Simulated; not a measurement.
Space group Pnnm (No. 58). a = 5.825 Å, b = 6.273 Å, c = 2.998 Å, α = 90.00°, β = 90.00°, γ = 90.00°
| atom | site | symmetry | x | y | z |
| --- | --- | --- | --- | --- | --- |
| Ge | 4g | ..m | 0.1693 | 0.6277 | 0.0000 |
| Pt | 2a | ..2/m | 0.0000 | 0.0000 | 0.0000 |

Equation of state of this Ge2Pt structure (not necessarily the ground state), with shape and atoms relaxed at each volume where symmetry leaves them free. It has no gap at any of these volumes. Level of theory: DFT PBE, scalar-relativistic, plane waves, PAW.

Settings: cutoff 420 eV, Γ-centred mesh 6×6×12 on the computed 6-atom cell, Gaussian smearing of 0.10 eV; no spin polarisation.

```tsv
V (Å³/atom)	E − E(largest V) (meV/atom)	P (GPa)
16.067	97.27	19.34
16.615	42.65	12.89
17.162	7.90	7.65
17.710	-10.78	3.42
18.258	-16.42	0.00
18.806	-11.98	-2.48
19.353	0.00	-4.32
```

**Question.** Fit a third-order Birch–Murnaghan equation to E(V).

**Answer.** V0 = 18.28 Å³/atom, B0 = 97 GPa, B0' = 7.0.

Spin-orbit coupling is left out, which matters for the bands of heavy elements.

Timing: 7 of the runs behind this (inputs of 6 atoms) took 78 s to 4.9 min of wall time each (median 3.2 min), on one thread of AMD EPYC 9R45 (Zen 5) or Intel Xeon at 2.7 GHz. The hosts were shared, so the times are rough. The program was a development build.
